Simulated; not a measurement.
Cs₂NaYF₆ at several levels of theory

One geometry, relaxed with PBE, and single points on it; plane waves with PAW potentials, scalar-relativistic unless the row names spin-orbit coupling. No spin polarisation. Meshes are on the primitive cell of 10 atoms. Gaps are the least over mesh and band path; pressure is positive in compression. Smearing is Gaussian, 0.02 eV.

```
Cs Na Y F
1.0
     0.00000    4.60006    4.60006
     4.60006    0.00000    4.60006
     4.60006    4.60006    0.00000
Cs Na Y F
2 1 1 6
Direct
  0.25000 0.25000 0.25000
  0.75000 0.75000 0.75000
  0.50000 0.50000 0.50000
  0.00000 0.00000 0.00000
  0.76177 0.23823 0.23823
  0.23823 0.76177 0.23823
  0.23823 0.76177 0.76177
  0.76177 0.23823 0.76177
  0.23823 0.23823 0.76177
  0.76177 0.76177 0.23823
```

| level | cutoff (eV) | k mesh | gap (eV) | pressure (GPa) | rough cost with bands (core-min) |
| --- | --- | --- | --- | --- | --- |
| PBE | 420 | 4×4×4 | 6.89 | 0.0 | 3 |

Problem. What do r2SCAN, PBE with spin-orbit coupling, LDA give on the same cell?

Solution.
```tsv
level	cutoff (eV)	k mesh	gap (eV)	pressure (GPa)	rough cost with bands (core-min)
r2SCAN	500	4×4×4	7.74	-1.9	4
PBE with spin-orbit coupling	420	4×4×4	6.88	0.0	9
LDA	420	4×4×4	6.54	-5.1	4
```

Spin-orbit coupling is left out except in a row that names it, which matters for the bands of heavy elements.

Hardware used for the timed runs behind this: 2 threads of AMD EPYC (Zen 3). The hosts were shared, and the program was a development build.
